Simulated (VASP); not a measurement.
# Ge in VASP: how settings move the PBE single point

The PBE single point of diamond Ge, under +2.0 % equal strain in all directions is repeated with altered inputs. Which of them can be trusted?

Code: VASP 6.6.1. PAW datasets, plane waves. Spin-unpolarised throughout; all numbers are computed.

### 1 The structure to begin with

The cell comes from an earlier relaxation with r2SCAN in another program.

It is cubic, Fd-3m (No. 227); a = 5.787 Å in the conventional setting, 24.23 Å³ an atom. Near Ge stand 4 Ge at 2.51 Å.

The structure in full:

```
CELL_PARAMETERS angstrom
0.00000 2.89361 2.89361
2.89361 0.00000 2.89361
2.89361 2.89361 0.00000
ATOMIC_POSITIONS crystal
Ge 0.00000 0.00000 0.00000
Ge 0.25000 0.25000 0.25000
```

### 2 The reference run

File INCAR:

```
ENCUT = 520.000000
SIGMA = 0.020000
EDIFF = 1.00e-07
GGA = PE
PREC = Accurate
IBRION = -1
ISIF = 2
ISMEAR = -1
NBANDS = 21
NELM = 120
NSW = 0
LASPH = .TRUE.
LCHARG = .FALSE.
LWAVE = .FALSE.
LREAL = .FALSE.
```

File KPOINTS:

```
KPOINTS created by Atomic Simulation Environment
0
Gamma
8 8 8
0 0 0
```

File POSCAR:

```
Ge
 1.0000000000000000
     0.0000000000000000    2.8936109822999998    2.8936109822999998
     2.8936109822999998    0.0000000000000000    2.8936109822999998
     2.8936109822999998    2.8936109822999998    0.0000000000000000
 Ge
   2
Cartesian
  0.0000000000000000  0.0000000000000000  0.0000000000000000
  1.4468054911499999  1.4468054911499999  1.4468054911499999
```

A file KPOINTS_OPT adds named points for the levels; it doesn't enter the self-consistent loop.

Potentials: the recommended PBE PAW datasets, 28 valence electrons.

The run is started by

```console
$ mpirun -np 1 vasp_std
```

### 3 Variant 1

Edit INCAR of step 2 so:

```diff
@@ -4,3 +4,2 @@
 GGA = PE
-PREC = Accurate
 IBRION = -1
@@ -15 +14,2 @@
 LREAL = .FALSE.
+PREC = High
```

KPOINTS is that of step 2.

POSCAR is that of step 2.

### 4 Variant 2

File INCAR:

```
ENCUT = 520.000000
SIGMA = 0.020000
EDIFF = 1.00e-07
PREC = Accurate
IBRION = -1
ISIF = 2
ISMEAR = -1
NBANDS = 21
NSW = 0
LASPH = .TRUE.
LCHARG = .FALSE.
LWAVE = .FALSE.
LREAL = .FALSE.
NELECT = 28.02
GGA = PE
NELM = 77
```

KPOINTS is that of step 2.

POSCAR is that of step 2.

### 5 Variant 3

File INCAR:

```
ENCUT = 520.000000
SIGMA = 0.020000
EDIFF = 1.00e-07
PREC = Accurate
IBRION = -1
ISIF = 2
ISMEAR = -1
NBANDS = 21
NSW = 0
LASPH = .TRUE.
LCHARG = .FALSE.
LWAVE = .FALSE.
LREAL = .FALSE.
AMIX = 0.2
BMIX = 0.0001
ALGO = Fast
GGA = PS
NELM = 52
```

KPOINTS is that of step 2.

POSCAR is that of step 2.

**Question.** What will these runs give? Wanted: for each run, changed; ending; energy change; pressure; electronic steps; usable.

As calculated:

| run | changed | ending | energy change (meV/atom) | pressure (GPa) | gap on the mesh (eV; negative: overlap) | electronic steps | time | usable |
| --- | --- | --- | --- | --- | --- | --- | --- | --- |
| ref. | – | converged | 0 | -0.8 | -0.01 | 12 | 46 s | yes |
| 1 | PREC = High | converged | -0.2 | -0.8 | -0.01 | 12 | 25 s | yes |
| 2 | NELECT = 28.02, NELM = 77 | converged | – | -0.1 | – | 13 | 29 s | no |
| 3 | AMIX = 0.2, BMIX = 0.0001, ALGO = Fast, GGA = PS, NELM = 52 | converged | – | -3.4 | -0.08 | 16 | 38 s | yes |

Of 3 altered inputs, 1 ended normally on a faulty or unsound input, 2 gave usable results. «PREC = High» moves the energy by -0.2 meV/atom.

**Sources of the measured values.**

The values are for bulk germanium in the cubic diamond structure (Fd-3m); all but the Raman line are taken from reference works and serve as general guides rather than fine tests. The room-temperature lattice constant is 0.5658 nm [5] and the density at 298 K is 5.3234 g/cm³ [6]; the two agree to within 0.1%. At room temperature the linear thermal expansion coefficient is 5.8 × 10⁻⁶ /K and the specific heat is 0.31 J/(g K) [7]. The room-temperature elastic constants are C11 = 1.289, C12 = 0.483 and C44 = 0.671, in units of 10¹² dyn/cm² [3]. Coherent inelastic neutron scattering at room temperature puts the zone-centre optical phonon at 9.02 ± 0.02 THz [1]. Micro-Raman scattering with 488 nm excitation gives 301 cm⁻¹ for the same mode in a bulk reference sample [8], which agrees within the neutron uncertainty. At X the neutron frequencies are 2.38 ± 0.02 THz (TA), 7.14 ± 0.02 THz (the degenerate LA/LO mode) and 8.17 ± 0.03 THz (TO) [1]. At L they are 1.87 ± 0.02 THz (TA), 6.63 ± 0.04 THz (LA), 7.27 ± 0.02 THz (the optical mode of L1 symmetry) and 8.55 ± 0.03 THz (TO) [1].

The fundamental gap is indirect, from Γ8 to L6, and magnetotransmission at 1.5 K gives 0.744 ± 0.001 eV [4]. The 1S indirect exciton, measured at 2.1 and 5.1 K, lies at 0.74046 ± 0.00003 eV [4], lower by the exciton binding energy of roughly 4 meV, so it is not itself the band gap. The direct gap at Γ, from magnetoabsorption, is 0.898 ± 0.001 eV at 1.5 K and 0.805 ± 0.001 eV at 293 K [4], a fall of 0.093 eV on warming. Electroreflectance at 10 K gives a valence-band spin-orbit splitting of 0.297 eV [4]. A static calculation without spin-orbit coupling misses the rise of the valence-band top by a third of this splitting, about 0.1 eV, as well as the zero-point lowering of the gaps, and both omissions make its gaps larger. The pressure coefficients are 5 × 10⁻⁶ eV cm²/kgf for the indirect gap and 12 × 10⁻⁶ eV cm²/kgf for the direct gap [9], or about 0.05 and 0.12 eV/GPa. The static dielectric constant at room temperature is 16.0 [7].

Cyclotron and magnetophonon resonance over 30–100 K give electron masses at the L minimum of 0.0807 ± 0.0008 m0 (transverse) and 1.57 ± 0.03 m0 (longitudinal) [2]. At 30 K the electron mass at Γ is 0.0380 ± 0.0005 m0 from piezomagnetoreflectance, and the split-off hole mass is 0.095 ± 0.007 m0 from piezomagnetoabsorption [2]. Cyclotron resonance at 4 K, with the field along [100], [110] and [111] in turn, gives heavy-hole masses of 0.284 ± 0.001, 0.352 ± 0.004 and 0.376 ± 0.001 m0, and light-hole masses of 0.0438 ± 0.0003, 0.0430 ± 0.0003 and 0.0426 ± 0.0002 m0 [2]. These hole masses describe orbits around the field direction, not the band curvature along it.

Sources

[1] a printed reference work, on heat capacities and phonon frequencies of group IV semiconductors
[2] a printed reference work, on effective masses and transport in group IV semiconductors
[3] a printed reference work, on silicon and semiconductor properties for mechanical sensors
[4] a printed reference work, on band gaps and excitons of Group IV semiconductors
[5] a printed reference work, on introduction to compound semiconductors and their properties
[6] a printed reference work, on unit conversions and silicon and germanium properties
[7] a printed reference work, on semiconductor property tables for germanium, silicon, gallium arsenide
[8] "Defect-free high Sn-content GeSn on insulator grown by rapid melting growth" (2016, doi:10.1038/srep38386)
[9] a printed reference work, on pressure dependence of semiconductor energy gaps

Time and hardware: 4 timed runs behind this (inputs of 2 atoms) needed 25 to 46 s of wall time each, on one MPI rank of Intel Xeon Platinum 8488C. For example: PBE single point, 46 s. The hosts were shared with other jobs.
